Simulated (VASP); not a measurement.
Wanted: the native input for a VASP 6.6.1 run.

```yaml
Task: relaxation of cell and atoms
Functional: PBE
Dispersion: D2
Potentials_or_basis: VASP PAW PBE potentials, release 64 (Rb_sv, Cl)
Cutoff: 600 eV
k_mesh: 7 × 7 × 7
Occupations: fermi-dirac, width 0.05 eV
Spin: no spin polarisation
Further_INCAR_settings: ALGO = Normal; EDIFF = 1e-06; IBRION = 2; EDIFFG = -0.01; NSW = 40; ISIF = 3
```

The structure of RbCl lies in POSCAR:

```
RbCl
1.0
    3.9359705100      0.0000000000      0.0000000000
    0.0000000000      3.9359705100      0.0000000000
    0.0000000000      0.0000000000      3.9359705100
Rb Cl
1 1
Direct
    0.0000000000      0.0000000000      0.0000000000
    0.5000000000      0.5000000000      0.5000000000
```

Measurements of this composition are mostly on another form, of space group No. 225.

The input as run:

INCAR

```
PREC = Accurate ; ENCUT = 600
EDIFF = 1E-6 ; ISMEAR = -1
SIGMA = 0.05 ; LREAL = F
LASPH = T ; NELM = 100
ALGO = Normal ; ISIF = 3
LWAVE = F ; LCHARG = F
GGA = PE ; IVDW = 1
IBRION = 2 ; NSW = 40
EDIFFG = -0.01
```

KPOINTS

```
regular mesh
0
Gamma
  7 7 7
```

Potentials or basis: VASP PAW PBE potentials, release 64 (Rb_sv, Cl).

Run with:

```sh
$ cat potpaw_PBE.64/Rb_sv/POTCAR potpaw_PBE.64/Cl/POTCAR > POTCAR
$ mpirun -np 1 vasp_std > vasp.out
```

It gave:

The relaxed volume is 29.91 Å³/atom, the relaxed cell is a = 3.911 Å, b = 3.911 Å, c = 3.911 Å, α = 90.00°, β = 90.00°, γ = 90.00° and the space group after relaxing (to 0.05 Å) is Pm-3m (No. 221). The energy gained by relaxing is 0.9 meV/atom. The ionic steps are 3. The pressure after relaxing is 0.0 GPa and the band gap on the k mesh is 5.08 eV, indirect (least direct gap 5.15 eV). The dispersion energy per atom is -0.310 eV.

Caveat: an odd mesh through Γ misses points on the zone boundary, where band edges often lie.

It took 16 s on 1 thread of AMD EPYC 9R45 (Zen 5), with other jobs on the host, peak memory 0.15 GiB.
